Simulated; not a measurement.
AgNbO3 (Pm-3m) from a database of computed structures, relaxed with r2SCAN, was run in a plane-wave code under altered settings. All numbers are computed, without spin polarisation but where a row says otherwise.

```
Nb Ag O
1.0
     3.96146    0.00000    0.00000
     0.00000    3.96146    0.00000
     0.00000    0.00000    3.96146
Nb Ag O
1 1 3
Direct
  0.00000 0.00000 0.00000
  0.50000 0.50000 0.50000
  0.50000 0.00000 0.00000
  0.00000 0.50000 0.00000
  0.00000 0.00000 0.50000
```

The base run's other keys:
```yaml
kpoints:
  mp_grid: { grid: [4, 4, 4] }
hamiltonian:
  xc: r2scan
scf:
  occupations: { method: fixed }
  n_extra_bands: 5
```

It takes 8 iterations with 1575 plane waves at 500 eV and 10 k points, and leaves a mean stress of -0.02 GPa. The gap over this mesh is 1.789 eV. It ran on 4 threads of Arm Neoverse N1, on a shared host.

Outcomes, with energy and stress as changes against the base:
```
                                 setting            outcome  ΔF (meV/atom)  Δ mean stress (GPa)  gap on the mesh (eV)  iterations  wall time
                        basis.xc_grid: 1          converged           -0.2                +0.02                 1.789           8      1.7 s
 scf.occupations: methfessel_paxton 0.05          converged            0.0                 0.00                 1.789           8        2 s
                      basis.ecutwfc: 200  converged, warned          +6136                +7.93                 1.588           8     0.99 s
      kpoints.mp_grid.shift: [0, 0, 0.5]  converged, warned           -3.7                -0.02                 1.862           8      2.3 s
          scf.occupations: gaussian 0.05          converged            0.0                 0.00                 1.789           8        2 s
                      basis.ecutwfc: 900          converged           -4.1                -0.01                 1.789           8      3.9 s
      scf.occupations: fermi_dirac 0.001          converged            0.0                 0.00                 1.789           8        2 s
                    scf.n_extra_bands: 1          converged            0.0                 0.00                 1.789           8      1.9 s
                      scf.mixing.ndim: 2          converged            0.0                 0.00                 1.789          10      2.2 s
                   scf.n_extra_bands: 24          converged            0.0                 0.00                 1.789           7      2.3 s
                  basis.ecutrho_ratio: 8          converged            0.0                 0.00                 1.789           8        3 s
magnetization.initial_magnetization: 0.5            refused              –                    –                     –           –     0.18 s
```
A dash marks a value that wasn't obtained or can't be compared. Stress is positive in compression. Its mean hides that meshes of lower symmetry stress the axes unequally. The base took 2.4 s.

- basis.ecutwfc: 200. 389 plane waves in place of 1575. The free energy moves by +6136 meV an atom, the mean stress by +7.93 GPa and the gap on the mesh by -0.200 eV (to 1.588). The basis is too small: these are errors of the cutoff. Warned: cutoff below recommended.
- kpoints.mp_grid.shift: [0, 0, 0.5]. The free energy moves by -3.7 meV an atom, the mean stress by -0.02 GPa and the gap on the mesh by +0.073 eV (to 1.862). The mesh breaks the crystal's symmetry, so the stress, and any force that symmetry no longer fixes, lose it too. The gap changes mostly because other points are sampled; a mesh that misses a band edge overestimates it. Warned: symmetry narrowed by mesh.
- basis.ecutwfc: 900. 3791 plane waves in place of 1575. The free energy moves by -4.1 meV an atom, the mean stress by -0.01 GPa and the gap on the mesh by 0.000 eV (to 1.789). The base cutoff was converged to that degree.
- magnetization.initial_magnetization: 0.5. It is rejected at once. Error: inconsistent input (scf.occupations.method, magnetization): a σ = 0 step fill (method: fixed, or a smearing width below the step floor) with no hard lock on the total moment puts the same N_el/2 bands in each spin channel, which gives a total moment of zero, but the starting moments sum to +0.5000 μB […]

Within 1 meV an atom, 0.1 GPa and 0.005 eV of the base stay: basis.xc_grid: 1; scf.occupations: methfessel_paxton 0.05; scf.occupations: gaussian 0.05; scf.occupations: fermi_dirac 0.001; scf.n_extra_bands: 1; scf.mixing.ndim: 2; scf.n_extra_bands: 24; basis.ecutrho_ratio: 8.

The runs are scalar-relativistic, without spin-orbit coupling.
